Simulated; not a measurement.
# BaRhO3 (P1) in the unnamed code: convergence with smearing width

Aim: find how far smearing width must go before the results for BaRhO3 settle, at r2SCAN. This setting moves, with any that are tied to it; all else stays.

All numbers are computed with the unnamed code; they aren't measurements. Logs are shortened: lines on timing, memory, paths and dates and some standing lists are left out, and cuts for length are marked.

### 1 The cell of the first run

The typed cell holds 5 atoms: a = 4.094 Å, b = 4.094 Å, c = 4.094 Å, α = 90.00°, β = 90.00°, γ = 90.00°.

The cell comes from a database or a generator and needn't be the stable form of this composition.

The cell isn't the ideal one: atoms moved at random, drawn with an rms of 0.05 Å.

### 2 With smearing width 0.3 eV

The input, input.yaml:

```yaml
crystal:
  lattice:
    - [4.094455, 0.0, 0.0]
    - [0.0, 4.094455, 0.0]
    - [0.0, 0.0, 4.094455]
  atoms:
    - { symbol: Ba, position: [0.003059, -0.001486, -0.000295] }
    - { symbol: Rh, position: [0.495616, 0.501615, 0.506856] }
    - { symbol: O, position: [0.512065, 0.494924, -0.004306] }
    - { symbol: O, position: [0.004727, 0.486613, 0.496572] }
    - { symbol: O, position: [0.490936, -0.007133, 0.506302] }
hamiltonian:
  xc: r2scan
  pseudopotentials: { kind: paw, source: jth }
kpoints:
  mp_grid: { grid: [5, 5, 5] }
scf:
  occupations: { method: gaussian, width: 0.3 }
output:
  forces: true
  stress: true
  eigenvalues: true
```

Potentials or basis: JTH PAW.

Command:

```
dft run input.yaml --threads 2 --pin off --max-ram 5632MiB --backend cpu --events-out ev --progress --plain --runs-dir out
```

Run time: 1.7 min. Hardware: 2 threads of Intel Xeon Platinum 8259CL at 2.50GHz (Skylake/Cascade Lake), shared host; peak memory 2.1 GiB.

What came out:

```yaml
Free_energy: -14065.4187 eV
Pressure: -6.7 GPa
Largest_force: 0.231 eV/Å
Band_gap_on_the_k_mesh: none (metal or under the smearing width)
```

### 3 With smearing width 0.2 eV

input.yaml, as its differences from that of step 2:

```diff
@@ -17,3 +17,3 @@
 scf:
-  occupations: { method: gaussian, width: 0.3 }
+  occupations: { method: gaussian, width: 0.2 }
 output:
```

Potentials or basis: JTH PAW.

Command:

```
dft run input.yaml --threads 2 --pin off --max-ram 5632MiB --backend cpu --events-out ev --progress --plain --runs-dir out
```

It took 1.7 min on 2 threads of Intel Xeon Platinum 8259CL at 2.50GHz (Skylake/Cascade Lake), shared host; peak memory 2.1 GiB.

Results:

| Item | Value |
| --- | --- |
| Free energy | -14065.3483 eV |
| Pressure | -7.0 GPa |
| Largest force | 0.216 eV/Å |
| Band gap on the k mesh | none (metal or under the smearing width) |

### 4 With smearing width 0.15 eV

input.yaml, as its differences from that of step 3:

```diff
@@ -17,3 +17,3 @@
 scf:
-  occupations: { method: gaussian, width: 0.2 }
+  occupations: { method: gaussian, width: 0.15 }
 output:
```

Command:

```
dft run input.yaml --threads 2 --pin off --max-ram 5632MiB --backend cpu --events-out ev --progress --plain --runs-dir out
```

It took 1.7 min on 2 threads of Intel Xeon Platinum 8259CL at 2.50GHz (Skylake/Cascade Lake), shared host; peak memory 2.1 GiB.

What came out:

```yaml
Free_energy: -14065.3197 eV
Pressure: -7.1 GPa
Largest_force: 0.217 eV/Å
Band_gap_on_the_k_mesh: none (metal or under the smearing width)
```

### 5 With smearing width 0.1 eV

input.yaml, as its differences from that of step 4:

```diff
@@ -17,3 +17,3 @@
 scf:
-  occupations: { method: gaussian, width: 0.15 }
+  occupations: { method: gaussian, width: 0.1 }
 output:
```

Command:

```
dft run input.yaml --threads 2 --pin off --max-ram 5632MiB --backend cpu --events-out ev --progress --plain --runs-dir out
```

Run time: 2 min. Hardware: 2 threads of Intel Xeon Platinum 8259CL at 2.50GHz (Skylake/Cascade Lake), shared host; peak memory 2.1 GiB.

Results:

```
Free energy            : -14065.2963 eV
Pressure               : -7.2 GPa
Largest force          : 0.219 eV/Å
Band gap on the k mesh : none (metal or under the smearing width)
```

### 6 With smearing width 0.05 eV

input.yaml, as its differences from that of step 5:

```diff
@@ -17,3 +17,3 @@
 scf:
-  occupations: { method: gaussian, width: 0.1 }
+  occupations: { method: gaussian, width: 0.05 }
 output:
```

Potentials or basis: JTH PAW.

Command:

```
dft run input.yaml --threads 2 --pin off --max-ram 5632MiB --backend cpu --events-out ev --progress --plain --runs-dir out
```

It took 2.1 min on 2 threads of Intel Xeon Platinum 8259CL at 2.50GHz (Skylake/Cascade Lake), shared host; peak memory 2.1 GiB.

Results (log left out):

- Free energy: -14065.2784 eV
- Pressure: -7.2 GPa
- Largest force: 0.216 eV/Å
- Band gap on the k mesh: none (metal or under the smearing width)

### 7 With smearing width 0.025 eV

input.yaml, as its differences from that of step 6:

```diff
@@ -17,3 +17,3 @@
 scf:
-  occupations: { method: gaussian, width: 0.05 }
+  occupations: { method: gaussian, width: 0.025 }
 output:
```

Command:

```
dft run input.yaml --threads 2 --pin off --max-ram 5632MiB --backend cpu --events-out ev --progress --plain --runs-dir out
```

Run time: 2.4 min. Hardware: 2 threads of Intel Xeon Platinum 8259CL at 2.50GHz (Skylake/Cascade Lake), shared host; peak memory 2.1 GiB.

It converged, with:

```
Free energy            : -14065.2720 eV
Pressure               : -7.3 GPa
Largest force          : 0.211 eV/Å
Band gap on the k mesh : none (metal or under the smearing width)
```

### 8 With smearing width 0.01 eV

input.yaml, as its differences from that of step 7:

```diff
@@ -17,3 +17,3 @@
 scf:
-  occupations: { method: gaussian, width: 0.025 }
+  occupations: { method: gaussian, width: 0.01 }
 output:
```

Command:

```
dft run input.yaml --threads 2 --pin off --max-ram 5632MiB --backend cpu --events-out ev --progress --plain --runs-dir out
```

Wall time 2.2 min (2 threads of Intel Xeon Platinum 8259CL at 2.50GHz (Skylake/Cascade Lake), shared host); peak memory 2.1 GiB.

It converged, with:

```yaml
Free_energy: -14065.2701 eV
Pressure: -7.3 GPa
Largest_force: 0.208 eV/Å
Band_gap_on_the_k_mesh: none (metal or under the smearing width)
```

### 9 With smearing width 0.005 eV

input.yaml, as its differences from that of step 8:

```diff
@@ -17,3 +17,3 @@
 scf:
-  occupations: { method: gaussian, width: 0.01 }
+  occupations: { method: gaussian, width: 0.005 }
 output:
```

Potentials or basis: JTH PAW.

Command:

```
dft run input.yaml --threads 2 --pin off --max-ram 5632MiB --backend cpu --events-out ev --progress --plain --runs-dir out
```

What it wrote:

```text
Warning: the checks of this Ba dataset prove no rule for summing its radial tables, as where they were carried onto another mesh than they were made on, and Gregory's rule is taken, under which a leading mesh point left out moves its sums only by what lay on the interval it spanned. That does not make them correct, and they differ from Quantum ESPRESSO's on this file; a re-export a fraction of a mesh step off can move them. hamiltonian.pseudopotentials.radial_quadrature: simpson_from_first_knot sums it by `pw.x`'s rule; on a PAW file no value gives `pw.x`'s numbers. What more to know: hamiltonian.pseudopotentials.radial_quadrature, in the input reference
Warning: the checks of this Rh dataset prove no rule for summing its radial tables, as where they were carried onto another mesh than they were made on, and Gregory's rule is taken, under which a leading mesh point left out moves its sums only by what lay on the interval it spanned. That does not make them correct, and they differ from Quantum ESPRESSO's on this file; a re-export a fraction of a mesh step off can move them. hamiltonian.pseudopotentials.radial_quadrature: simpson_from_first_knot sums it by `pw.x`'s rule; on a PAW file no value gives `pw.x`'s numbers. What more to know: hamiltonian.pseudopotentials.radial_quadrature, in the input reference
Warning: the checks of this O dataset prove no rule for summing its radial tables, as where they were carried onto another mesh than they were made on, and Gregory's rule is taken, under which a leading mesh point left out moves its sums only by what lay on the interval it spanned. That does not make them correct, and they differ from Quantum ESPRESSO's on this file; a re-export a fraction of a mesh step off can move them. hamiltonian.pseudopotentials.radial_quadrature: simpson_from_first_knot sums it by `pw.x`'s rule; on a PAW file no value gives `pw.x`'s numbers. What more to know: hamiltonian.pseudopotentials.radial_quadrature, in the input reference
Warning: RAYON_NUM_THREADS=2 ignored (pool sized by the plan → 2); use --threads N
Engine: dft, x86_64-unknown-linux-gnu
Pseudopotentials: kind: paw
Pseudopotential: Ba, paw, valence charge 10, recommended cutoff 660 eV (normal), Ba.paw
Pseudopotential: Rh, paw, valence charge 17, recommended cutoff 2100 eV (normal), Rh.paw
Pseudopotential: O, paw, valence charge 6, recommended cutoff 1380 eV (normal), O.paw
Functional definition: r2SCAN
  parameter k0 = 0.174
  parameter k1 = 0.065
  parameter a1 = 4.9479
  exchange = r2scan_x(k0 = k0, k1 = k1, a1 = a1)
  correlation = r2scan_c
Crystal: 5 atoms, lattice volume = 68.642 Å³
Basis set: ecut = 2100 eV, 15155 PW (Γ), exchange–correlation on 256×256×256 points (64 copies of the dense FFT grid, shifted against one another)
Bands: 28, of which v1, the nominal top of the filled ones, is band 23 counted from 1 (22 counted from 0)
Symmetry: 1 space group operations
Space group: P1 (ITA 1), of the structure as read, at distance tolerance 4.1e-5 Å
k-points: 63 of 125 (time reversal used)
Non-local potential: Ba, projectors of the file, l = 0: 2, l = 1: 2, l = 2: 2
Non-local potential: Rh, projectors of the file, l = 0: 2, l = 1: 2, l = 2: 2
Non-local potential: O, projectors of the file, l = 0: 2, l = 1: 2
PAW form: soft (Blöchl's): semilocal exchange-correlation on the pseudo side does not see the compensation charge
PAW frozen core: Ba, regenerated for the run's functional (the file was generated under x = pbe(κ = 0.804, μ = 0.2195149727645171), c = pbe(β = 0.06672455060314922))
PAW frozen core: Rh, regenerated for the run's functional (the file was generated under x = pbe(κ = 0.804, μ = 0.2195149727645171), c = pbe(β = 0.06672455060314922))
PAW frozen core: O, regenerated for the run's functional (the file was generated under x = pbe(κ = 0.804, μ = 0.2195149727645171), c = pbe(β = 0.06672455060314922))
[... 20 lines left out ...]
SCF iter  14: F=—  HF=-14065.269555 eV  |F-HF|=—  |Δ(HF+E_count)|=   5.33e-6  Δρ=1.00e-4  dr2=6.75e-6  dr2_τ=2.95e-7  ethr=3.74e-7  ⟨swp⟩=1.0  Hψ=1688  notcnv=0  defer=76
SCF iter  15: F=—  HF=-14065.269730 eV  |F-HF|=—  |Δ(HF+E_count)|=   1.74e-4  Δρ=3.17e-5  dr2=7.02e-7  dr2_τ=1.14e-7  ethr=1.50e-8  ⟨swp⟩=1.9  Hψ=1782  notcnv=0  defer=76
SCF iter  16: F=—  HF=-14065.269730 eV  |F-HF|=—  |Δ(HF+E_count)|=   1.13e-8  Δρ=2.38e-5  dr2=4.07e-7  dr2_τ=5.79e-8  ethr=1.56e-9  ⟨swp⟩=1.6  Hψ=1757  notcnv=0  defer=76
SCF iter  17: F=—  HF=-14065.269730 eV  |F-HF|=—  |Δ(HF+E_count)|=   1.01e-8  Δρ=1.61e-5  dr2=1.88e-7  dr2_τ=6.62e-9  ethr=9.04e-10  ⟨swp⟩=1.0  Hψ=1688  notcnv=0  defer=76
SCF iter  18: F=-14065.269729 eV  HF=-14065.269730 eV  |F-HF|=4.41e-8  |Δ(HF+E_count)|=   4.06e-9  Δρ=8.52e-6  dr2=5.14e-8  dr2_τ=1.08e-8  ethr=2.22e-10  ⟨swp⟩=12.2  Hψ=7757  notcnv=0
SCF 1 converged in 18 iterations: F = -14065.269729 eV  dr2 = 5.14e-8
SCF converged after 18 iterations
Free energy (F): -14065.269729 eV
Harris-Foulkes:  -14065.269730 eV  (|F-HF|=4.41e-8)
Internal energy: -14065.269429 eV  (E = F + TS)
E sigma→0 (E₀):  -14065.269579 eV
Entropy (-TS):   -0.000300 eV (-0.060 meV/atom)
Fermi energy:    11.101629 eV
--- Per-component energies (eV) ---
  E_band       = -255.311253
  E_kinetic    = 1265.183227
  E_local      = -4053.594461  (includes V_loc(G=0)·N_el)
  E_nonlocal   = 880.994482
  E_hartree    = 1348.575130
  E_xc         = -627.181952
  E_vxc        = -802.105335  (∫ρ·V_xc dr)
  E_paw        = -9227.520604  (= ΣΔE_a)
  E_vpaw       = -293.473449  (= ΣTr[D̂ρ^β])
  E_aug_tail   = 0.000016  (compensation charges beyond the density's cutoff)
  E_vtau       = 50.533028  (kinetic-family band-sum trace: ∫τ·v_τ [+ j·A + Jᵃ·Aᵃ] dr)
  E_ewald      = -3651.331304
  E_core_change = -0.393962  (= ΣΔE_core)
  E_smearing   = -0.000300  (= −TS)
  E_closure    = 0.000000  (closes the sum)
  Σ components = -14065.269729   (vs F -14065.269729, Δ=0.00e0)
--- Forces (eV/Å), atoms counted from 1 ---
  atom   1  Ba    -0.08476442    -0.00882903     0.07573967
  atom   2  Rh     0.13729062    -0.06434490    -0.14066376
  atom   3  O     -0.03239085    -0.00829935     0.19332051
  atom   4  O     -0.12585672     0.05082046    -0.03284181
  atom   5  O      0.10570240     0.03063554    -0.09556805
  max |Σ_I F_I| component: 1.90e-5 eV/Å
--- Stress (GPa, compression-positive) ---
       -7.317392      -0.078344      -0.065773
       -0.078344      -7.284498       0.037427
       -0.065773       0.037427      -7.255351
  P = ⅓ Tr σ = -7.2857 GPa (-72.857 kbar)
--- Band table (eV; the first three rows and the last of 63) ---
  k-point 0: bands = ["-70.6701", "-37.6969", "-37.6877", "-37.6645", "-15.2950", "-7.7739", "-7.1590", "-7.1505", "-0.0334", "-0.0313", "-0.0309", "7.4216", "7.4551", "7.4765", "8.3708", "8.4031", "8.4665", "9.1013", "9.1606", "9.1870", "9.7193", "9.7359", "9.9376", "10.6978", "10.7802", "15.8898", "15.9026", "17.4814"]
  k-point 1: bands = ["-70.6701", "-37.6978", "-37.6884", "-37.6650", "-15.2646", "-7.7781", "-7.1461", "-7.1160", "0.0068", "0.0113", "0.0593", "6.2667", "7.3388", "7.3738", "7.7597", "7.8028", "8.4636", "8.8548", "8.9566", "9.3447", "9.4931", "10.2466", "10.2573", "10.7235", "12.2540", "16.4844", "16.5876", "18.3887"]
  k-point 2: bands = ["-70.6700", "-37.6998", "-37.6893", "-37.6656", "-15.2143", "-7.8609", "-7.1301", "-6.9596", "0.0809", "0.0827", "0.1988", "4.9053", "7.1342", "7.1701", "7.2726", "7.3339", "8.3752", "8.4575", "8.5061", "9.2123", "9.3974", "10.6770", "11.0465", "11.0717", "13.4111", "17.4932", "17.9203", "18.9834"]
  k-point 62: bands = ["-70.6699", "-37.6989", "-37.6917", "-37.6686", "-15.1712", "-7.5943", "-7.0943", "-7.0100", "-0.1606", "-0.0758", "0.1993", "4.8781", "6.0471", "6.2466", "6.5227", "6.8342", "7.2544", "9.0257", "9.3128", "9.3741", "10.4458", "10.9328", "11.1006", "13.0002", "14.4795", "18.2339", "18.5673", "19.1314"]
```

Wall time 2.2 min (2 threads of Intel Xeon Platinum 8259CL at 2.50GHz (Skylake/Cascade Lake), shared host); peak memory 2.1 GiB.

Results:

* Free energy: -14065.2697 eV
* Pressure: -7.3 GPa
* Largest force: 0.207 eV/Å
* Band gap on the k mesh: none (metal or under the smearing width)

### 10 Summary

| smearing width | energy less the tightest run, at zero smearing (meV/atom) | pressure (GPa) | largest force (eV/Å) | SCF cycles | CPU time (s) | peak memory (GiB) |
| --- | --- | --- | --- | --- | --- | --- |
| 0.3 eV | -6.19 | -6.69 | 0.231 | 11 | 210 | 2.1 |
| 0.2 eV | -3.40 | -6.97 | 0.216 | 12 | 210 | 2.1 |
| 0.15 eV | -2.17 | -7.08 | 0.217 | 12 | 210 | 2.1 |
| 0.1 eV | -1.22 | -7.17 | 0.219 | 12 | 230 | 2.1 |
| 0.05 eV | -0.25 | -7.23 | 0.216 | 12 | 250 | 2.1 |
| 0.025 eV | 0.00 | -7.26 | 0.211 | 13 | 280 | 2.1 |
| 0.01 eV | -0.02 | -7.29 | 0.208 | 16 | 270 | 2.1 |
| 0.005 eV | 0.00 | -7.29 | 0.207 | 18 | 260 | 2.1 |

Against the tightest run, the energy stays within 1 meV/atom from 0.05 eV on; the pressure stays within 0.1 GPa from 0.05 eV on; the largest force stays within 0.005 eV/Å from 0.025 eV on. Narrower smearing needs a denser k mesh, so at a fixed mesh the narrowest width isn't the most accurate. The tightest run that finished is the yardstick and may itself not be fully converged.

Caveats: this barium file gives pressures and gaps apart from those of other sets; an odd number of electrons without spin polarisation forces a metal; a magnetic or distorted state may lie lower.
